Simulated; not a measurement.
## CoSi: pressure against volume

CoSi, P2_13, a = 4.431 Å. The program: PBE, PAW, 420 eV, Γ-centred 8×8×8 mesh on 8 atoms, Gaussian smearing 0.10 eV; no spin polarisation. Shape and atoms are relaxed at each volume; pressure is positive in compression.

| V (Å³/atom) | P (GPa) |
| --- | --- |
| 9.569 | ? |
| 9.895 | 25.80 |
| 10.221 | 15.68 |
| 10.547 | 7.15 |
| 10.874 | -0.03 |
| 11.200 | -6.05 |
| 11.526 | -11.01 |
| 11.961 | -16.17 |

Take V0 = 10.874 Å³/atom, count pressures from its P0 = -0.03 GPa, fit the third-order Birch–Murnaghan form to the other rows, and predict the missing pressure.

With the Eulerian strain f = ½[(V0/V)^(2/3) − 1] and y = (P − P0)/[3f(1 + 2f)^(5/2)], the form is the line y = B0 + 1.5 B0 (B0′ − 4) f. Rows (f, y): 0.03246, 226.7; 0.02108, 224.1; 0.01028, 221.3; -0.00975, 216.2; -0.01904, 211.8; -0.03077, 204.9. Means f = 0.0007100, y = 217.50; Σ(Δf)² = 0.003005, ΣΔfΔy = 0.9857; the slope is their ratio. y = 217.3 + 328.0 f GPa, so B0 = 217.3 GPa and B0′ = 4 + 2 × (328.0)/(3 × 217.3) = 5.01. At V = 9.569, f = 0.04448, y = 231.89 and P = 38.26 GPa. The run gave 37.78 GPa, so the fit is 0.48 GPa too high, 0.89 % of the span of the series, against an rms of 0.10 GPa on the fitted rows. The row lies outside the fitted range. A fourth-order term fitted to the same rows gives P = 37.45 GPa at this row's volume (the line 38.26, the run 37.78), which recovers part of the miss.

CoSi stiffens steadily under compression, as expected for a dense silicide held together by Co d–Si p hybridisation: shortening the bonds raises the kinetic-energy and overlap repulsion faster than the bonding gains, while stretching them weakens the restoring force. The bulk modulus of 217.3 GPa reflects this stiff network.

The miss at the smallest volume is systematic rather than scatter. The reduced pressure y rises with f in every row, but much more steeply on the expanded side than on the compressed side. A straight line averages the two regimes, so the expanded rows tilt it upwards and it overshoots when carried to stronger compression. B0′ = 5.01 is therefore an effective value for this volume window, less secure than B0 as a property at equilibrium. The fourth-order term has the right sign but overcorrects, landing below the run, which suggests that the curvature fitted largely to stretched bonds does not carry over unchanged to compressed ones. The smooth curve does not establish that P2_13 remains the preferred structure under pressure.

Wall time of the runs with 8 atoms in the input, where recorded: PBE relaxation (7 runs), 30 to 64 s each on 2 threads of Intel Xeon Platinum 8259CL (Skylake/Cascade Lake); PBE cell relaxation, 45 s on 2 threads of Intel Xeon Platinum 8375C (Ice Lake). Launch command: `dft run input.yaml --threads 2 --pin off --max-ram 5120MiB --backend cpu --events-out ev --progress --plain --runs-dir out`. This isn't a like-for-like benchmark. The hosts were shared, so the times are rough. The program was a development build.
